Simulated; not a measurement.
# MgNi3C (Pm-3m): single point with PBE

Aim: the single point of MgNi3C with PBE.

Program: an electronic-structure code. These are calculated values, not measurements. Logs are shortened: lines on timing, memory, paths and dates and some standing lists are left out, and cuts for length are marked.

### 1 The crystal as given

It takes space group Pm-3m (No. 221, cubic). The conventional cell has a = 3.809 Å, b = 3.809 Å, c = 3.809 Å, α = 90.00°, β = 90.00°, γ = 90.00°. Ni (site symmetry 4/mmm) has 2 C at 1.90 Å as nearest neighbours. Mg (site symmetry m-3m) is surrounded by 12 Ni at 2.69 Å. Around C (site symmetry m-3m) lie 6 Ni at 1.90 Å.

### 2 Single point, PBE, collinear spin, ferromagnetic start

input.yaml reads:

```yaml
crystal:
  lattice:
    - [3.8089, 0.0, 0.0]
    - [0.0, 3.8089, 0.0]
    - [0.0, 0.0, 3.8089]
  atoms:
    - { symbol: Ni, position: [0.5, 0.5, 0.0], spin: 2.5 }
    - { symbol: Ni, position: [0.5, 0.0, 0.5], spin: 2.5 }
    - { symbol: Ni, position: [0.0, 0.5, 0.5], spin: 2.5 }
    - { symbol: Mg, position: [0.0, 0.0, 0.0] }
    - { symbol: C, position: [0.5, 0.5, 0.5] }
hamiltonian:
  xc: pbe
  pseudopotentials: { kind: paw }
magnetization:
  spin_polarized: true
kpoints:
  mp_grid: { grid: [7, 7, 7] }
scf:
  occupations: { method: fermi_dirac, width: 0.05 }
output:
  forces: true
  stress: true
  eigenvalues: true
```

Potentials or basis: built-in PAW.

Command:

```
$ dft run input.yaml --threads 2 --pin off --max-ram 5120MiB --backend cpu --events-out ev --progress --plain --runs-dir out
```

The log of the run:

```text
Warning: where an SCF of this run starts from atoms to list the orders of its open shells, Ni (sites 0, 1, 2, from 0) starts with 2.00 μB on its 3d shell, in the place of the 2.50 μB that the deck gives it: its open shells can hold no more by Hund's first rule. To start from spheres of the given moment, type scf.initial_density.shell_occupations: []
Warning: RAYON_NUM_THREADS=2 ignored (pool sized by the plan → 2); use --threads N
Engine: dft, x86_64-unknown-linux-gnu
Pseudopotentials: kind: paw
Pseudopotential: Ni, paw, valence charge 18, recommended cutoff 420 eV (normal), Ni.paw
Pseudopotential: Mg, paw, valence charge 10, recommended cutoff 420 eV (normal), Mg.paw
Pseudopotential: C, paw, valence charge 4, recommended cutoff 420 eV (normal), C.paw
Functional definition: PBE
  parameter kappa = 0.804
  parameter beta = 0.06672455060314922
  exchange = pbe_x(kappa = kappa, mu = beta*pi^2/3)
  correlation = pbe_c(beta = beta)
Crystal: 5 atoms, lattice volume = 55.258 Å³
Basis set: ecut = 420 eV, 1045 PW (Γ), exchange–correlation on 54×54×54 points (8 copies of the dense FFT grid, shifted against one another)
Bands: 46, of which v1, the nominal top of the filled ones, is band 34 counted from 1 (33 counted from 0)
Symmetry: 48 space group operations
Space group: Pm-3m (ITA 221), of the structure as read, at distance tolerance 3.8e-5 Å
Magnetic group: BNS 221.92 (UNI 1594), of the structure as read, at distance tolerance 3.8e-5 Å
k-points: 20 of 343
Non-local potential: Ni, projectors of the file, l = 0: 3, l = 1: 2, l = 2: 3, l = 3: 1
Non-local potential: Mg, projectors of the file, l = 0: 3, l = 1: 2, l = 2: 1
Non-local potential: C, projectors of the file, l = 0: 2, l = 1: 2, l = 2: 1
PAW form: soft (Blöchl's): semilocal exchange-correlation on the pseudo side does not see the compensation charge
PAW one-centre angular grid: Ni, 590 points (default); XC on 64 Gauss nodes
PAW one-centre angular grid: Mg, 110 points (default); XC on 64 Gauss nodes
PAW one-centre angular grid: C, 110 points (default); XC on 64 Gauss nodes
Initial density: superposition of atomic densities (chi_scale 0.1, normalization cell, long waves kept (reshape's long-wave potential 0.01 eV rms))
Starting moments: Σ|m| = 7.5 μB on 3 of 5 sites
Initial wavefunctions: pseudopotential atomic-orbital guess
Functional: x = pbe(κ = 0.804, μ = 0.2195149727645171), c = pbe(β = 0.06672455060314922)
SCF iter   1: F=—  HF=-19692.751084 eV  |F-HF|=—  |Δ(HF+E_count)|=         —  Δρ=1.80e-1 (↑1.80e-1 ↓9.88e-2)  dr2=4.96e0  dr2_m=8.95e0  M=2.009 μB ∫|m|=2.275 μB  β_m=0.30  ethr=3.10e-3  ⟨swp⟩=6.3  Hψ=6682  notcnv=0  defer=8
Mixer restart at iter 1: flushing history
preconditioner: auto → Kerker (q_TF=auto, 2.824 Å⁻¹)  [metal: Δε(μ)=0.030 eV  Ē_g=10.065 eV  σ=0.050 eV  W_gap=0.15  n_scr=18 (ndim 8)  ℏωp=30.0 eV  f_vac=0.000  D(μ)=3.36/eV (n_scr^D=32)]
spin=Collinear: Kerker preconditioning applied to the charge; magnetization (m = ρ↑ − ρ↓) channel mixes plain (no charge-response kernel on spin).
SCF iter   2: F=—  HF=-19691.122731 eV  |F-HF|=—  |Δ(HF+E_count)|=    1.63e0  Δρ=1.33e-1 (↑1.05e-1 ↓1.33e-1)  dr2=5.96e-1  dr2_m=6.93e0  M=1.469 μB ∫|m|=1.640 μB  β_m=0.64  ethr=3.10e-3  ⟨swp⟩=2.4  Hψ=3062  notcnv=0  defer=133
SCF iter   3: F=—  HF=-19693.790848 eV  |F-HF|=—  |Δ(HF+E_count)|=    2.67e0  Δρ=6.78e-2 (↑6.33e-2 ↓6.78e-2)  dr2=1.16e-1  dr2_m=2.15e0  M=0.865 μB ∫|m|=0.982 μB  β_m=0.82  ethr=8.76e-4  ⟨swp⟩=3.0  Hψ=3844  notcnv=0  defer=134
SCF iter   4: F=—  HF=-19694.988449 eV  |F-HF|=—  |Δ(HF+E_count)|=    1.20e0  Δρ=3.69e-2 (↑2.76e-2 ↓3.69e-2)  dr2=1.66e0  dr2_m=1.47e-2  M=0.148 μB ∫|m|=0.183 μB  β_m=0.77  ethr=1.71e-4  ⟨swp⟩=3.0  Hψ=3564  notcnv=0  defer=133
SCF iter   5: F=—  HF=-19694.595705 eV  |F-HF|=—  |Δ(HF+E_count)|=   3.93e-1  Δρ=9.08e-3 (↑9.08e-3 ↓3.26e-3)  dr2=3.23e-2  dr2_m=1.18e-2  M=0.166 μB ∫|m|=0.194 μB  β_m=0.89  ethr=1.71e-4  ⟨swp⟩=3.0  Hψ=4028  notcnv=0  defer=132
SCF iter   6: F=—  HF=-19694.602426 eV  |F-HF|=—  |Δ(HF+E_count)|=   6.72e-3  Δρ=5.72e-3 (↑5.72e-3 ↓5.54e-3)  dr2=4.11e-2  dr2_m=1.40e-4  M=0.054 μB ∫|m|=0.062 μB  β_m=0.94  ethr=4.75e-5  ⟨swp⟩=2.3  Hψ=2791  notcnv=0  defer=132
SCF iter   7: F=—  HF=-19694.603738 eV  |F-HF|=—  |Δ(HF+E_count)|=   1.31e-3  Δρ=6.16e-4 (↑4.63e-4 ↓6.16e-4)  dr2=5.17e-4  dr2_m=1.57e-5  M=0.010 μB ∫|m|=0.011 μB  β_m=0.97  ethr=4.75e-5  ⟨swp⟩=2.0  Hψ=2672  notcnv=0  defer=132
SCF iter   8: F=—  HF=-19694.603748 eV  |F-HF|=—  |Δ(HF+E_count)|=   1.02e-5  Δρ=2.37e-4 (↑1.59e-4 ↓2.37e-4)  dr2=4.67e-5  dr2_m=5.02e-6  M=0.006 μB ∫|m|=0.006 μB  β_m=0.97  ethr=7.60e-7  ⟨swp⟩=2.0  Hψ=3096  notcnv=0  defer=132
SCF iter   9: F=—  HF=-19694.603643 eV  |F-HF|=—  |Δ(HF+E_count)|=   1.05e-4  Δρ=1.05e-4 (↑6.48e-5 ↓1.05e-4)  dr2=6.09e-6  dr2_m=2.64e-6  M=0.002 μB ∫|m|=0.003 μB  β_m=0.99  ethr=6.87e-8  ⟨swp⟩=2.0  Hψ=2407  notcnv=0  defer=132
SCF iter  10: F=—  HF=-19694.603641 eV  |F-HF|=—  |Δ(HF+E_count)|=   1.89e-6  Δρ=3.64e-5 (↑3.64e-5 ↓3.41e-5)  dr2=1.97e-6  dr2_m=1.77e-9  M=0.000 μB ∫|m|=0.000 μB  β_m=0.95  ethr=8.95e-9  ⟨swp⟩=2.0  Hψ=2932  notcnv=0  defer=132
SCF iter  11: F=—  HF=-19694.603641 eV  |F-HF|=—  |Δ(HF+E_count)|=   3.44e-7  Δρ=7.16e-6 (↑7.16e-6 ↓6.18e-6)  dr2=8.64e-8  dr2_m=2.46e-10  M=-0.000 μB ∫|m|=0.000 μB  β_m=0.97  ethr=2.89e-9  ⟨swp⟩=2.2  Hψ=2581  notcnv=0  defer=132
SCF iter  12: F=-19694.603641 eV  HF=-19694.603641 eV  |F-HF|=6.85e-9  |Δ(HF+E_count)|=   1.13e-8  Δρ=2.69e-6 (↑2.69e-6 ↓2.60e-6)  dr2=1.16e-8  dr2_m=4.78e-12  M=0.000 μB ∫|m|=0.000 μB  ethr=1.27e-10  ⟨swp⟩=8.2  Hψ=7673  notcnv=0
SCF 1 converged in 12 iterations: F = -19694.603641 eV  dr2 = 1.16e-8
WARN: the starting moments were not kept: the SCF closed with an absolute magnetisation of 8.9e-6 μB, where they sum to 7.5 μB in size (3 sites). That is at most 0.1 of that sum. Measured as dr2_m measures the in/out step, that magnetisation stands 4.2e-11 eV from none, at or under the dr2_threshold of 1.0e-7 eV: it is no larger than a step whose dr2_m would equal this threshold. The system may hold no moment; this SCF shows only that its start led to no more than that. To try another start: raise the starting moments (crystal.atoms[].spin, magnetization.per_species, magnetization.initial_magnetization, or on a non-collinear deck that types none of these the spinor_matrix: blocks that start its atoms; where the total moment is fixed, keep their sum and leave initial_magnetization as it is; typed ones take the place of any that the run laid by itself, positive ones on a crystal's lanthanoids without a Hubbard term where scf.initial_density.shell_occupations: [] is typed) or, if the notice of its spin-set hold's release reads "site moments contracting" or "site moments show no strong build", lengthen the hold (scf.mixing.spin_hold: { on: { confirm: 4 } }). Each may lead to a state that holds a moment. A second SCF, from the converged charge density, with the starting moments and any scf.initial_density.shell_occupations laid on it anew, would have followed, and was not run: the deck does not ask for one (magnetization.retry_lost_moments is false, the default). To let it run, set magnetization.retry_lost_moments: true and run the deck again, where that key's refused combinations let it; where memory then withholds it, that run's warning says so.
SCF converged after 12 iterations
Magnetization: 0.0000 μB (34.0000 up, 34.0000 down)
Absolute magnetization: 0.0000 μB (∫|ρ↑−ρ↓|, with the PAW one-centre terms)
Spin contamination: 0.0000 ħ² per cell (⟨S²⟩ above its minimum at these occupations)
Per-site moments (μB) at R_I (Å): [(2.0493253710129044e-6, 0.7855856250000001), (2.049325371304513e-6, 0.7855856250000001), (2.0493253709988487e-6, 0.7855856250000001), (-1.384681317825733e-7, 1.1109858452803443), (1.031716490985743e-6, 0.7855856250000001)]
Free energy (F): -19694.603641 eV
Harris-Foulkes:  -19694.603641 eV  (|F-HF|=6.85e-9)
Internal energy: -19694.567141 eV  (E = F + TS)
E sigma→0 (E₀):  -19694.585391 eV
Entropy (-TS):   -0.036499 eV (-7.300 meV/atom)
Fermi energy:    14.528840 eV
--- Per-component energies (eV) ---
  E_band       = -1293.713568
  E_kinetic    = 1016.633881
  E_local      = -13225.784468  (includes V_loc(G=0)·N_el)
  E_nonlocal   = 2033.225145
  E_hartree    = 5463.546952
  E_xc         = -332.876203
  E_vxc        = -426.989000  (∫ρ·V_xc dr)
  E_paw        = -5284.719990  (= ΣΔE_a)
  E_vpaw       = -1617.908240  (= ΣTr[D̂ρ^β])
  E_aug_tail   = 0.001813  (compensation charges beyond the density's cutoff)
  E_ewald      = -9364.594273
  E_smearing   = -0.036499  (= −TS)
  E_closure    = -0.000000  (closes the sum)
  Σ components = -19694.603641   (vs F -19694.603641, Δ=0.00e0)
--- Forces (eV/Å), atoms counted from 1 ---
  atom   1  Ni     0.00000000    -0.00000000     0.00000000
  atom   2  Ni    -0.00000000    -0.00000000     0.00000000
  atom   3  Ni     0.00000000     0.00000000     0.00000000
  atom   4  Mg    -0.00000000     0.00000000     0.00000000
  atom   5  C      0.00000000    -0.00000000    -0.00000000
  max |Σ_I F_I| component: 1.37e-28 eV/Å
--- Stress (GPa, compression-positive) ---
        1.360234       0.000000       0.000000
        0.000000       1.360234       0.000000
        0.000000       0.000000       1.360234
  P = ⅓ Tr σ = 1.3602 GPa (13.602 kbar)
--- Band table (eV; the first three rows and the last of 40) ---
  k-point 0 ↑: bands = ["-88.7401", "-88.7282", "-88.7282", "-60.5296", "-49.5693", "-49.5693", "-49.5693", "-48.9311", "-48.9311", "-48.9311", "-48.9239", "-48.9239", "-48.9239", "-27.2848", "-27.2848", "-27.2848", "0.9876", "8.2538", "11.1044", "11.1044", "11.1044", "11.1903", "11.1903", "11.1903", "11.4868", "11.4868", "12.8804", "12.8804", "13.1546", "13.1546", "13.1546", "13.7952", "13.7952", "13.7952", "14.0592", "17.7461", "19.5327", "19.5327", "19.7911", "19.7911", "19.7911", "26.2098", "26.2098", "26.2098", "28.0249", "28.0250"]
  k-point 1 ↑: bands = ["-88.7396", "-88.7287", "-88.7282", "-60.5296", "-49.5691", "-49.5691", "-49.5689", "-48.9315", "-48.9308", "-48.9308", "-48.9243", "-48.9243", "-48.9240", "-27.2853", "-27.2848", "-27.2848", "1.1129", "8.3092", "10.3137", "10.7157", "10.7157", "11.2240", "11.5060", "11.5060", "11.5230", "11.6101", "12.8814", "13.0931", "13.1181", "13.1649", "13.1649", "13.7953", "13.9300", "13.9300", "13.9905", "17.8899", "18.7571", "19.6114", "19.8880", "19.8880", "21.1033", "25.0035", "25.0283", "25.0283", "28.1048", "29.2905"]
  k-point 2 ↑: bands = ["-88.7382", "-88.7302", "-88.7282", "-60.5296", "-49.5688", "-49.5688", "-49.5682", "-48.9324", "-48.9300", "-48.9300", "-48.9255", "-48.9255", "-48.9241", "-27.2864", "-27.2848", "-27.2848", "1.4294", "8.0789", "9.6703", "10.3564", "10.3564", "11.3050", "11.3180", "11.6946", "11.6946", "11.9366", "12.8771", "13.0308", "13.0371", "13.1649", "13.1649", "13.7956", "13.7964", "14.2878", "14.2878", "17.9894", "18.4772", "19.8673", "20.0870", "20.0870", "23.0967", "23.1957", "23.6872", "23.6872", "28.3317", "29.9539"]
  k-point 19 ↓: bands = ["-88.7326", "-88.7320", "-88.7320", "-60.5294", "-49.6248", "-49.5386", "-49.5386", "-48.9542", "-48.9539", "-48.9539", "-48.9035", "-48.9035", "-48.9031", "-27.2866", "-27.2865", "-27.2865", "3.2693", "7.6827", "7.6827", "7.7343", "10.7169", "11.9586", "12.1269", "12.1269", "12.4322", "12.4322", "12.5122", "12.9923", "12.9923", "13.1981", "13.4982", "13.4982", "13.8554", "14.2934", "14.2934", "15.8686", "15.8686", "16.1743", "19.4387", "23.4029", "23.7468", "23.7468", "27.9325", "30.7382", "30.7382", "31.7480"]
```

Wall time 8.3 s (2 threads of Intel Xeon at 2.70GHz, shared host); peak memory 0.45 GiB.

What came out:

- Free energy: -19694.6036 eV
- Pressure: 1.4 GPa
- Band gap on the k mesh: none (metal or under the smearing width)
- Net moment: 0.00 μB per cell
- Absolute moment: 0.00 μB per cell

Caveat: the starting moments collapsed, and a magnetic state may lie lower; the starting moments weren't kept.
